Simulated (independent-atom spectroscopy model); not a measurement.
k-ratios are calculated against notional pure-element standards by Monte Carlo with 8000 tracks; absorption is included, secondary fluorescence is not, and H to Be give no line.

Problem. At 15 keV and take-off angle 40° a compound of density 11.212 g/cm³ gives the k-ratios Al Kα 0.167, Os Mα 0.724. It holds only these elements. What is its simplest formula?

Solution. The composition follows by iterating the matrix correction: Al₃Os₂, with mass fractions Al 17.5 %, Os 82.5 %. The matrix corrections, mass fraction over k-ratio, are Al 1.05, Os 1.14; the escaping fractions of the generated X-rays are Al 0.66, Os 0.71.

Run: 0.54 s of CPU time on 1 thread of Intel(R) Xeon(R) Processor @ 2.60GHz (shared host), peak memory 0.87 GiB. The time includes the standards where they had not yet been cached.
